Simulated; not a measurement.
# NMR crystallography of LaScO3: given against relaxed positions

Start: a COD entry.

Space group Pnma (No. 62); a = 5.7907, b = 8.0945, c = 5.6803 Å.

```csv
site,Wyckoff,site symmetry,x,y,z
La,4c,.m.,0.9572,0.2500,0.0100
Sc,4b,-1,0.5000,0.0000,0.0000
O9,8d,1,0.2958,0.9479,0.7073
O17,4c,.m.,0.5277,0.2500,0.9032
```

One atom of each set is listed.

The numbers come from a DFT calculation (PBE, plane waves and PAW, scalar-relativistic, 420 eV cutoff, Γ-centred 4×3×4 k-points, Fermi–Dirac smearing 0.02 eV).

The largest force at the start is 0.19 eV/Å. Relaxing the ions at fixed cell moves them by 0.040 Å at most (atom 17, O) and 0.024 Å rms. End positions:

La (0.9553, 0.2500, 0.0110)
Sc (0.5000, 0.0000, 0.0000)
O9 (0.2967, 0.9468, 0.7035)
O17 (0.5336, 0.2500, 0.8997)

| site | moved (Å) | first shell before | first shell after | V_zz before (10²¹ V/m²) | η before |
| --- | --- | --- | --- | --- | --- |
| La | 0.012 | 8 O at 2.38–2.89 Å | 8 O at 2.38–2.89 Å | -12.42 | 0.03 |
| Sc | 0.000 | 6 O at 2.08–2.12 Å | 6 O at 2.10–2.12 Å | -1.24 | 0.73 |
| O9 | 0.024 | 2 Sc at 2.08–2.12 Å, 1 La at 2.42 Å; also 2 La at 2.70–2.89 Å | 2 Sc at 2.10–2.12 Å, 1 La at 2.41 Å; also 2 La at 2.70–2.89 Å | 2.00 | 0.29 |
| O17 | 0.040 | 2 Sc at 2.10 Å, 2 La at 2.38–2.56 Å | 2 Sc at 2.11 Å, 2 La at 2.38–2.52 Å | 1.08 | 0.03 |

**Question.** What are V_zz and η after the relaxation?

**Answer.** 

```json
{"site": "La", "V_zz after": "-12.92", "η after": "0.05", "change of V_zz": "-0.50"}
{"site": "Sc", "V_zz after": "-0.74", "η after": "0.98", "change of V_zz": "+0.50"}
{"site": "O9", "V_zz after": "1.94", "η after": "0.23", "change of V_zz": "-0.06"}
{"site": "O17", "V_zz after": "0.84", "η after": "0.26", "change of V_zz": "-0.24"}
```

The largest change of V_zz is on La, from -12.42 to -12.92. In per cent, |V_zz| changes by +4 on La, -40 on Sc, -22 to -3 on O (all sites that start above 0.5). Where |V_zz| stays above 0.1, η moves most on Sc, from 0.73 to 0.98.

Without spin–orbit coupling (the program notes it for La) the gradients can shift by some per cent, and by up to a factor of two, as the program warns.

Of two timed runs behind this (inputs of 20 atoms), the shorter took 27 s of wall time and the longer 76 s, on one thread of Intel Xeon 6975P-C (Granite Rapids). Launch command: `dft run input.yaml --threads 1 --pin off --max-ram 3072MiB --backend cpu --events-out ev --progress --plain --runs-dir out`. The hosts were shared, so the times are rough. The program was a development build.
